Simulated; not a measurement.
Relax this structure to zero stress and force, keeping its symmetry:

```
CELL_PARAMETERS angstrom
2.75086 0.00000 0.00000
-1.37543 2.38231 0.00000
0.00000 0.00000 4.35472
ATOMIC_POSITIONS crystal
Os 0.33333 0.66667 0.25000
Os 0.66667 0.33333 0.75000
```

These are results of DFT PBE, scalar-relativistic, plane waves, PAW, not measurements.

Settings: cutoff 420 eV, Γ-centred mesh 18×18×10 on the computed 2-atom cell, Gaussian smearing of 0.10 eV; no spin polarisation.

Q: What does it relax to?

A: The volume increases by 0.01 Å³/atom to 14.28 Å³/atom, and the energy changes by under 0.1 meV/atom. Final structure:
Space group P6_3/mmc (No. 194). a = 2.753 Å, b = 2.753 Å, c = 4.351 Å, α = 90.00°, β = 90.00°, γ = 120.00°
```tsv
atom	site	symmetry	x	y	z
Os	2c	-6m2	0.3333	0.6667	0.2500
```

Course of the relaxation (steps run on the plane waves of an earlier cell, and the basis is chosen afresh near the end, so energy and pressure can step there; trial steps that raised the energy were taken back; energies are free energies):

```tsv
step	E − E_final (meV/atom)	P (GPa)	V (Å³/atom)
1	0.0	0.18	14.27
2	0.1	-0.44	14.29
3	0.0	0.00	14.28
4	0.0	0.00	14.28
```

Spin–orbit coupling is left out, which can shift energies with elements as heavy as these.

Cost: a run of the PBE cell relaxation behind this (2 atoms in its input) took 19 s on one thread of Arm Neoverse V2, with a peak memory of 0.38 GiB. Launch command: `dft run input.yaml --threads 1 --pin off --max-ram 2560MiB --backend cpu --events-out ev --progress --plain --runs-dir out`. The host was shared, so the time is rough. The program was a development build.
